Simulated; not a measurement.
The cell comes from COD entry 1538934, which wasn't checked; take it as a given geometry.

RhO2: DFT, PBE, PAW with the program's default frozen-core files, scalar-relativistic.

```yaml
crystal:
  lattice:
    - [4.489, 0.0, 0.0]
    - [0.0, 4.489, 0.0]
    - [0.0, 0.0, 3.09]
  atoms:
    - { symbol: Rh, position: [0.0, 0.0, 0.0] }
    - { symbol: Rh, position: [0.5, 0.5, 0.5] }
    - { symbol: O, position: [0.307, 0.307, 0.0] }
    - { symbol: O, position: [0.193, 0.807, 0.5] }
    - { symbol: O, position: [0.693, 0.693, 0.0] }
    - { symbol: O, position: [0.807, 0.193, 0.5] }
kpoints:
  mp_grid: { grid: [6, 6, 9] }
  band_path:
    path:
      - [0.0, 0.0, 0.0]
      - [0.0, 0.5, 0.0]
      - [0.5, 0.5, 0.0]
      - [0.0, 0.0, 0.0]
      - [0.0, 0.0, 0.5]
      - [0.0, 0.5, 0.5]
      - [0.5, 0.5, 0.5]
      - [0.0, 0.0, 0.5]
      - [0.0, 0.5, 0.0]
    npoints: 8
scf:
  occupations: { method: fermi_dirac, width: 0.03 }
hamiltonian:
  xc: pbe
  pseudopotentials: { kind: paw }
output:
  forces: true
  stress: true
  eigenvalues: true
  efg: { contact_densities: true }
  populations: true
  bader: true
  dos: { projected: true, de: 0.2, e_range: [-14, 8] }
```

Output:

```
Rh: output.efg is read without spin–orbit coupling, which moves field gradients at and beside such atoms by some per cent and up to a factor of two; PAW files take it under magnetization.noncollinear and magnetization.spin_orbit
Engine: dft
Pseudopotentials: kind: paw
Pseudopotential: Rh, paw, valence charge 17, recommended cutoff 420 eV (normal)
Pseudopotential: O, paw, valence charge 6, recommended cutoff 420 eV (normal)
Functional definition: PBE
  parameter kappa = 0.804
  parameter beta = 0.06672455060314922
  exchange = pbe_x(kappa = kappa, mu = beta*pi^2/3)
  correlation = pbe_c(beta = beta)
Crystal: 6 atoms, lattice volume = 62.267 Å³
Basis set: ecut = 420 eV, 1219 PW (Γ), exchange–correlation on 64×64×48 points (8 copies of the dense FFT grid, shifted against one another)
Bands: 35, of which v1, the nominal top of the filled ones, is band 29 counted from 1 (28 counted from 0)
Symmetry: 16 space group operations
Space group: P42/mnm (ITA 136), of the structure as read, at distance tolerance 4.0e-5 Å
k-points: 50 of 324
Non-local potential: Rh, projectors of the file, l = 0: 3, l = 1: 2, l = 2: 2, l = 3: 1
Non-local potential: O, projectors of the file, l = 0: 2, l = 1: 2, l = 2: 1
PAW form: soft (Blöchl's): semilocal exchange-correlation on the pseudo side does not see the compensation charge
PAW one-centre angular grid: Rh, 590 points (default); XC on 64 Gauss nodes
PAW one-centre angular grid: O, 110 points (default); XC on 64 Gauss nodes
Initial density: superposition of atomic densities (neutral atoms: chi_scale 0, normalization atom), corrected by the library's trained network
Initial wavefunctions: pseudopotential atomic-orbital guess
Functional: x = pbe(κ = 0.804, μ = 0.2195149727645171), c = pbe(β = 0.06672455060314922)
SCF iter   1: F=—  HF=-15070.420779 eV  |F-HF|=—  |Δ(HF+E_count)|=         —  Δρ=3.15e-3  dr2=1.54e-3  ethr=1.77e-3  ⟨swp⟩=6.2  Hψ=6835  notcnv=0
preconditioner: auto → LDOS  [metal: Δε(μ)=0.038 eV  Ē_g=10.263 eV  σ=0.030 eV  W_gap=0.30  n_scr=18 (ndim 8)  ℏωp=30.5 eV  f_vac=0.038  D(μ)=3.22/eV (n_scr^D=30)  β→1.0]
SCF iter   2: F=—  HF=-15070.423137 eV  |F-HF|=—  |Δ(HF+E_count)|=   2.36e-3  Δρ=1.54e-3  dr2=4.64e-4  ethr=2.65e-6  ⟨swp⟩=2.7  Hψ=3922  notcnv=0  defer=44
SCF iter   3: F=—  HF=-15070.422990 eV  |F-HF|=—  |Δ(HF+E_count)|=   1.46e-4  Δρ=2.27e-4  dr2=1.86e-5  ethr=8.00e-7  ⟨swp⟩=2.0  Hψ=2971  notcnv=0  defer=44
SCF iter   4: F=—  HF=-15070.422942 eV  |F-HF|=—  |Δ(HF+E_count)|=   4.85e-5  Δρ=6.92e-5  dr2=1.99e-6  ethr=3.21e-8  ⟨swp⟩=2.6  Hψ=3036  notcnv=0  defer=44
SCF iter   5: F=—  HF=-15070.422942 eV  |F-HF|=—  |Δ(HF+E_count)|=   1.36e-7  Δρ=3.37e-5  dr2=6.05e-7  ethr=3.44e-9  ⟨swp⟩=2.0  Hψ=2696  notcnv=0  defer=44
SCF iter   6: F=-15070.422942 eV  HF=-15070.422942 eV  |F-HF|=1.62e-8  |Δ(HF+E_count)|=   5.13e-8  Δρ=1.18e-5  dr2=3.83e-8  ethr=1.72e-10  ⟨swp⟩=5.9  Hψ=6908  notcnv=0
SCF 1 converged in 6 iterations: F = -15070.422942 eV  dr2 = 3.83e-8
  greatest PAW one-centre occupation: 1.000 electrons in one spin orbital (limit 2), on the Rh atom at site 1 (counted from 0), in its partial waves of l = 0
NSCF: frozen V_eff on 65 k-points
SCF converged after 6 iterations
Free energy (F): -15070.422942 eV
Harris-Foulkes:  -15070.422942 eV  (|F-HF|=1.62e-8)
Internal energy: -15070.413039 eV  (E = F + TS)
E sigma→0 (E₀):  -15070.417990 eV
Entropy (-TS):   -0.009903 eV (-1.651 meV/atom)
Fermi energy:    12.731703 eV
--- Per-component energies (eV) ---
  E_band       = -444.644119
  E_kinetic    = 1838.230931
  E_local      = -5476.218120  (includes V_loc(G=0)·N_el)
  E_nonlocal   = 897.504711
  E_hartree    = 1951.165817
  E_xc         = -734.200417
  E_vxc        = -927.628169  (∫ρ·V_xc dr)
  E_paw        = -7802.385279  (= ΣΔE_a)
  E_vpaw       = -678.870644  (= ΣTr[D̂ρ^β])
  E_aug_tail   = 0.011793  (compensation charges beyond the density's cutoff)
  E_ewald      = -5744.522476
  E_smearing   = -0.009903  (= −TS)
  E_closure    = -0.000000  (closes the sum)
  Σ components = -15070.422942   (vs F -15070.422942, Δ=0.00e0)
--- Forces (eV/Å), atoms counted from 1 ---
  atom   1  Rh     0.00000000    -0.00000000     0.00000000
  atom   2  Rh    -0.00000000    -0.00000000    -0.00000000
  atom   3  O     -0.05522380    -0.05522380    -0.00000000
  atom   4  O      0.05522380    -0.05522380     0.00000000
  atom   5  O      0.05522380     0.05522380     0.00000000
  atom   6  O     -0.05522380     0.05522380    -0.00000000
  max |Σ_I F_I| component: 2.08e-17 eV/Å
--- Stress (GPa, compression-positive) ---
        5.468841      -0.000000       0.000000
       -0.000000       5.468841      -0.000000
        0.000000      -0.000000       6.581794
  P = ⅓ Tr σ = 5.8398 GPa (58.398 kbar)
--- PAW observables at the nuclei: V_zz in 10²¹ V/m², potentials from the cell's mean, atoms counted from 1 ---
  atom   1  Rh V_zz =    -6.303256   η = 0.1069   by run symmetry: allowed
            electrostatic potential = -7017.784412 V   contact ρ = 789884.203588 e/Å³
  atom   2  Rh V_zz =    -6.303256   η = 0.1069   by run symmetry: allowed
            electrostatic potential = -7017.784412 V   contact ρ = 789884.203588 e/Å³
  atom   3  O  V_zz =    -9.216085   η = 0.2560   by run symmetry: allowed
            electrostatic potential = -626.929350 V   contact ρ = 2157.902460 e/Å³
  atom   4  O  V_zz =    -9.216085   η = 0.2560   by run symmetry: allowed
            electrostatic potential = -626.929350 V   contact ρ = 2157.902460 e/Å³
  atom   5  O  V_zz =    -9.216085   η = 0.2560   by run symmetry: allowed
            electrostatic potential = -626.929350 V   contact ρ = 2157.902460 e/Å³
  atom   6  O  V_zz =    -9.216085   η = 0.2560   by run symmetry: allowed
            electrostatic potential = -626.929350 V   contact ρ = 2157.902460 e/Å³
--- Band table (eV; the first three rows and the last of 50) ---
  k-point 0: bands = ["-67.1207", "-67.1170", "-35.0890", "-35.0890", "-34.9492", "-34.9339", "-34.8772", "-34.8772", "-7.4048", "-6.2746", "-5.3697", "-5.3697", "4.1286", "4.2791", "5.6203", "5.6409", "5.6409", "8.5481", "8.6258", "8.6258", "10.0918", "10.1427", "10.3225", "10.3386", "10.3386", "10.6814", "10.6814", "10.9158", "11.2853", "13.0474", "13.6012", "16.3148", "16.3148", "17.5835", "18.8826"]
  k-point 1: bands = ["-67.1198", "-67.1163", "-35.0878", "-35.0878", "-34.9632", "-34.9489", "-34.8752", "-34.8752", "-7.2977", "-6.2202", "-5.4304", "-5.4304", "4.2497", "4.4446", "5.7055", "5.7055", "5.7474", "8.1222", "8.7319", "8.7319", "9.2265", "9.6843", "9.6843", "10.3148", "10.7830", "10.9283", "11.1596", "11.3454", "11.3454", "13.3531", "13.5026", "16.0377", "16.0377", "17.3251", "19.2617"]
  k-point 2: bands = ["-67.1175", "-67.1146", "-35.0847", "-35.0847", "-34.9984", "-34.9868", "-34.8702", "-34.8702", "-7.0071", "-6.0945", "-5.5805", "-5.5805", "4.5696", "4.8878", "5.8989", "5.8989", "6.1214", "7.2916", "8.2796", "8.7268", "8.7268", "9.2143", "9.2143", "10.0429", "10.8685", "11.0772", "11.1723", "12.0716", "12.0716", "13.2206", "13.9630", "15.4732", "15.4732", "16.6231", "20.2642"]
  k-point 49: bands = ["-67.1122", "-67.1122", "-35.0795", "-35.0795", "-35.0606", "-35.0606", "-34.8610", "-34.8610", "-6.0126", "-6.0126", "-5.9602", "-5.9602", "5.6663", "5.6663", "5.7012", "5.7012", "6.4150", "6.4150", "7.7189", "7.7189", "8.9307", "8.9307", "10.2455", "10.2455", "10.9580", "10.9580", "11.7822", "11.7822", "12.2085", "12.2085", "14.7792", "14.7792", "15.4654", "15.4654", "23.1665"]
--- Löwdin populations: 6 sites ---
  site symbol       q [e]
     0     Rh     15.7003
     1     Rh     15.7003
     2      O      6.5942
     3      O      6.5942
     4      O      6.5942
     5      O      6.5942
  spilling = 0.003838 (of n_electrons = 58.000000)
--- Bader charges: 6 sites ---
  site symbol  charge [e]  shift [e]
     0     Rh      1.6209     0.0016
     1     Rh      1.6209     0.0016
     2      O     -0.8104     0.0008
     3      O     -0.8104     0.0008
     4      O     -0.8104     0.0008
     5      O     -0.8104     0.0008
  estimated error of the sums over rays = 3.0e-4 e
```

populations.tsv:

```
# site	symbol	l	j	q
# orbitals = lowdin
# n_electrons = 58.000000
# spilling = 0.003838
0	Rh	0_4S	-	1.991123
0	Rh	0_5S	-	0.423443
0	Rh	1_4P	-	5.991372
0	Rh	2_4D	-	7.294327
1	Rh	0_4S	-	1.991123
1	Rh	0_5S	-	0.423443
1	Rh	1_4P	-	5.991372
1	Rh	2_4D	-	7.294327
2	O	0_2S	-	1.782523
2	O	1_2P	-	4.811689
3	O	0_2S	-	1.782523
3	O	1_2P	-	4.811689
4	O	0_2S	-	1.782523
4	O	1_2P	-	4.811689
5	O	0_2S	-	1.782523
5	O	1_2P	-	4.811689
```

bader_charges.tsv:

```
# site	symbol	x_ang	y_ang	z_ang	partial_charge_e	electrons	volume_ang3	relative_density_drop	shared_charge_e	partial_wave_shift_e
# quadrature_error_electrons = 3.0e-4
0	Rh	0.0000	0.0000	0.0000	1.62088	43.37912	10.89	-	1.62088	0.00156
1	Rh	2.2445	2.2445	1.5450	1.62088	43.37912	10.89	-	1.62088	0.00156
2	O	1.3781	1.3781	0.0000	-0.81044	8.81044	10.12	-	-0.81044	0.00078
3	O	0.8664	3.6226	1.5450	-0.81044	8.81044	10.12	-	-0.81044	0.00078
4	O	3.1109	3.1109	0.0000	-0.81044	8.81044	10.12	-	-0.81044	0.00078
5	O	3.6226	0.8664	1.5450	-0.81044	8.81044	10.12	-	-0.81044	0.00078
```

Cost: the run behind this (6 atoms in its input) took 27 s (wall time) on 2 threads (processor not recorded). The program was a development build.
